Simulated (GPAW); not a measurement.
Crystal: CdS (Hawleyite).

```xyz
2
Lattice="0.0000 2.9165 2.9165 2.9165 0.0000 2.9165 2.9165 2.9165 0.0000" Properties=species:S:1:pos:R:3 pbc="T T T"
Cd    0.0000    0.0000    0.0000
S     4.3748    4.3748    4.3748
```

* Program: GPAW 26.7.0
* Task: relaxation of cell and atoms
* Functional: PBE
* Potentials or basis: GPAW PAW data sets (gpaw-data 1.2.1)
* Cutoff: 600 eV
* Basis: pw
* k mesh: 8 × 8 × 8
* Occupations: fermi-dirac, width 0.05 eV
* Spin: no spin polarisation

At the start: pressure 2.6 GPa; volume 24.81 Å³/atom.

Q: How do energy, volume and symmetry change on relaxing?

A: Over 4 steps the energy falls by 8.9 meV/atom and the volume is 25.91 Å³/atom (+4.4 %); space group F-43m (No. 216, to 0.05 Å).

Step by step:
```tsv
step	energy change (eV)	largest force (eV/Å)	pressure (GPa)	volume (Å³)
1	0.0000	0.0000	2.60	49.62
2	-0.0063	0.0000	2.04	50.04
3	-0.0177	0.0000	0.10	51.72
4	-0.0177	0.0000	0.00	51.81
```

Final structure:
```yaml
crystal:
  lattice:
    - [0.00000, 2.95891, 2.95891]
    - [2.95891, 0.00000, 2.95891]
    - [2.95891, 2.95891, 0.00000]
  atoms:
    - { symbol: Cd, position: [0.00000, 0.00000, 0.00000] }
    - { symbol: S, position: [0.75000, 0.75000, 0.75000] }
```

Caveat: the real-space grid changes only in steps as the cell moves.

Run time: the PBE cell relaxation behind this (2 atoms in its input) took 59 s on one thread of Arm Neoverse V1. The host was shared with other jobs, which can slow a run.
